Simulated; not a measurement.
# Varying the input for BaCo2As2

The reference input for the program (plane-wave DFT with PAW):

```yaml
crystal:
  lattice:
    - [-2.0009678431, 2.0009678431, 6.1956056272]
    - [2.0009678431, -2.0009678431, 6.1956056272]
    - [2.0009678431, 2.0009678431, -6.1956056272]
  atoms:
    - { symbol: Ba, position: [0.0, 0.0, 0.0] }
    - { symbol: Co, position: [0.75, 0.25, 0.5], spin: 3.0 }
    - { symbol: Co, position: [0.25, 0.75, 0.5], spin: 3.0 }
    - { symbol: As, position: [0.65708188, 0.65708188, 0.0] }
    - { symbol: As, position: [0.34291812, 0.34291812, 0.0] }
basis:
  ecutwfc: 420
kpoints:
  mp_grid: { grid: [6, 6, 6] }
hamiltonian:
  xc: pbe
scf:
  occupations: { method: gaussian, width: 0.1 }
  lower_state_search: "off"
output:
  forces: true
  stress: true
  eigenvalues: true
  populations: true
magnetization:
  spin_polarized: true
```

Command:

```bash
dft run input.yaml --threads 1 --pin off --max-ram 1331MiB --backend cpu --events-out ev --progress --plain --runs-dir out
```

The run converges in 15 SCF iterations on 30 irreducible k-points: pressure 1.27 GPa, largest force 0.544 eV/Å, no gap, cell moment 1.08 μB.

The inputs are trials, many of them unsound on purpose. Their numbers show the effect of the settings and aren't properties of the material. Each trial's input is given as a difference from the reference's; energies are extrapolated to zero smearing where there is one, and pressure is positive in compression.

Trial 1 (strained):

```diff
 crystal:
   lattice:
-    - [-2.0009678431, 2.0009678431, 6.1956056272]
-    - [2.0009678431, -2.0009678431, 6.1956056272]
-    - [2.0009678431, 2.0009678431, -6.1956056272]
+    - [-2.0084497187, 2.0272201711, 6.223954168]
+    - [1.9689173012, -2.0190849155, 6.2085591466]
+    - [2.0238723747, 2.0345075714, -6.2213267598]
   atoms:
-    - { symbol: Co, position: [0.75, 0.25, 0.5], spin: 3.0 }
-    - { symbol: Co, position: [0.25, 0.75, 0.5], spin: 3.0 }
+    - { symbol: Co, position: [0.75, 0.25, 0.5], spin: 0.58 }
+    - { symbol: Co, position: [0.25, 0.75, 0.5], spin: 0.58 }
 basis:
-  ecutwfc: 420
+  ecutwfc: 220
 kpoints:
-  mp_grid: { grid: [6, 6, 6] }
+  mp_grid: { kspacing: 1.4 }
 scf:
-  occupations: { method: gaussian, width: 0.1 }
+  occupations: { method: gaussian, width: 0.24 }
```

The run converges in 18 SCF iterations on 8 irreducible k-points: energy 5.15 eV per atom above the reference, pressure 4.28 GPa (unreliable at so low a cutoff), largest force 0.324 eV/Å (unreliable too), no gap, cell moment 0.76 μB. It warns that the cutoff lies under the recommended one, 420 eV for these potentials.

Trial 2:

```diff
 crystal:
   atoms:
-    - { symbol: Co, position: [0.75, 0.25, 0.5], spin: 3.0 }
-    - { symbol: Co, position: [0.25, 0.75, 0.5], spin: 3.0 }
+    - { symbol: Co, position: [0.75, 0.25, 0.5], spin: 0.58 }
+    - { symbol: Co, position: [0.25, 0.75, 0.5], spin: 0.58 }
 basis:
+  ecutrho_ratio: 5
 kpoints:
-  mp_grid: { grid: [6, 6, 6] }
+  mp_grid: { kspacing: 1.2 }
 hamiltonian:
+  dispersion: none
```

The run converges in 14 SCF iterations on 4 irreducible k-points: pressure -0.09 GPa, largest force 0.162 eV/Å, no gap, cell moment 0.75 μB.

Trial 3:

```diff
 crystal:
   atoms:
-    - { symbol: Co, position: [0.75, 0.25, 0.5], spin: 3.0 }
-    - { symbol: Co, position: [0.25, 0.75, 0.5], spin: 3.0 }
+    - { symbol: Co, position: [0.75, 0.25, 0.5] }
+    - { symbol: Co, position: [0.25, 0.75, 0.5] }
 kpoints:
-  mp_grid: { grid: [6, 6, 6] }
+  mp_grid: { grid: [2, 2, 2] }
 scf:
-  lower_state_search: "off"
 output:
-  populations: true
-magnetization:
-  spin_polarized: true
```

The run converges in 9 SCF iterations on 4 irreducible k-points: energy 60.3 meV per atom below the reference, pressure -0.38 GPa, largest force 0.146 eV/Å, no gap.

Timing: 4 timed runs behind this (PBE single point; inputs of 5 atoms) took 3.7 to 54 s of wall time each, on one thread (processor not recorded). The program was a development build.
